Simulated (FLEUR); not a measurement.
**Cr: equation of state with PBE**

The system is Cr.

```
CELL_PARAMETERS angstrom
-1.48445 1.48445 1.48445
1.48445 -1.48445 1.48445
1.48445 1.48445 -1.48445
ATOMIC_POSITIONS crystal
Cr 0.00000 0.00000 0.00000
```

```json
{
 "Program": "FLEUR MaX-R8.1 (later development tree)",
 "Task": "equation of state",
 "Functional": "PBE",
 "Potentials or basis": "all-electron",
 "Basis": "FLAPW",
 "Kmax": "4.45 1/bohr",
 "k mesh": "12 × 12 × 12",
 "Occupations": "fermi-dirac, width 0.05 eV",
 "Spin": "collinear spin, program default start",
 "Gmax": "13.8 1/bohr",
 "Muffin-tin radii": "Cr 2.2 bohr",
 "lmax": "Cr 9",
 "lnonsphr": "Cr 9",
 "Local orbitals a species": "Cr 5"
}
```

The equilibrium volume is 11.53 Å³/atom (rough: see the caveat) and the bulk modulus is 260 GPa (rough).

Energy against volume, from the lowest point:
```csv
volume (Å³/atom),energy (meV/atom)
12.299,0.00
12.561,26.93
13.084,98.02
13.608,187.80
13.870,238.40
```

Caveat: the minimum lies near or beyond the end of the volumes run.
